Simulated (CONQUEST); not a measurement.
Crystal: BaTe.

```xyz
4
Lattice="4.8225 0.0000 0.0000 0.0000 4.8225 0.0000 0.0000 0.0000 6.8200" Properties=species:S:1:pos:R:3 pbc="T T T"
Ba    0.0000    0.0000    0.0000
Ba    2.4112    2.4112    3.4100
Te    0.0000    0.0000    3.4100
Te    2.4112    2.4112    0.0000
```

- Program: CONQUEST 1.3
- Task: single point
- Functional: PBE
- Potentials or basis: PseudoDojo NC PBE, DZP, grid cutoff 120 Ha
- k mesh: 6 × 6 × 4
- Occupations: fermi-dirac, width 0.05 eV
- Spin: no spin polarisation

On this cell: pressure 4.5 GPa; largest force zero by symmetry; band gap on the k mesh 1.24 eV.

The same run follows on a disturbed copy (atoms moved at random, drawn with an rms of 0.05 Å):

```
Ba Te
1.0
     4.82247    0.00000    0.00000
     0.00000    4.82247    0.00000
     0.00000    0.00000    6.82000
Ba Te
2 2
Cartesian
  2.3833 2.3845 3.4202
  4.7945 4.7958 0.0102
  0.0454 0.0109 3.4255
  2.4566 2.4221 0.0155
```

What changes?

The energy moves by +5.9 meV/atom; pressure 4.5 GPa; largest force 0.277 eV/Å; band gap on the k mesh 1.25 eV.

Forces in eV/Å, atoms in the order of the input:
```
Ba   0.243  0.126  0.009
Ba   0.243  0.126  0.009
Te  -0.243 -0.133 -0.013
Te  -0.243 -0.133 -0.013
```

Caveats: the box holds several primitive cells, so bands are folded and the points are those of the box's own zone; spin-orbit coupling is left out, which moves the levels of the heavy elements; the basis of atomic orbitals isn't converged, which shifts pressures, moduli and gaps.

A k mesh can miss the band edges.

Time and hardware: of two timed runs behind this (PBE single point), the shorter took 1.7 min of wall time and the longer 1.9 min, on one thread of Intel Xeon Platinum 8259CL (Skylake/Cascade Lake). Launch command: `Conquest`. The hosts were shared with other jobs, which can slow a run.
